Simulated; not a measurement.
**GdSe: a sweep of one setting**

```
Gd Se
1.0
     0.00000    2.88550    2.88550
     2.88550    0.00000    2.88550
     2.88550    2.88550    0.00000
Gd Se
1 1
Direct
  0.00000 0.00000 0.00000
  0.50000 0.50000 0.50000
```

Atom numbers follow the list: Gd1, Se2.

Conventional cell: a = 5.771 Å, b = 5.771 Å, c = 5.771 Å, α = 90.00°, β = 90.00°, γ = 90.00°. Gd (atom 1) has 6 Se at 2.89 Å as nearest neighbours. Se (atom 2) has 6 Gd at 2.89 Å as nearest neighbours.

The cell is COD entry 9008640, as deposited and not checked against the literature; nothing was relaxed.

Where the f shell is localised, expect the real compound to differ from this run without U.

The magnetic state is the one reached from the start moments; no search over orders was made, so it needn't be the ground state.

Spin–orbit coupling is left out, though it moves levels of the heavy atoms by tenths of an eV or more.

Computed with an electronic-structure code, DFT, PBE, all-electron LAPW, scalar-relativistic.

Settings: a Γ-centred 11×11×11 k mesh, Fermi–Dirac smearing of 0.03 eV, basis error target 0.25 meV/atom, spin-polarised from start moments Gd1 7 μB. One setting is then changed at a time.

```
LAPW cutoff (eV)  free energy less the base's (meV/atom)  P (GPa)  moment (μB)
      267 (base)                                     0.0     3.30        6.729
              90                                       ?        ?        6.739
             150                                     5.9     3.38        6.730
             260                                     0.0     3.30        6.729
             400                                    -0.1     3.30        6.729
```

(1) What belongs in the row "90", column "P (GPa)"?

(2) What belongs in the row "90", column "free energy less the base's (meV/atom)"?

Answers

(1) 4.39.

(2) 100.

Time and hardware: 5 timed runs behind this (inputs of 2 atoms) needed 42 s to 3.5 min of wall time each (median 81 s), on one thread (processor not recorded). The program was a development build.
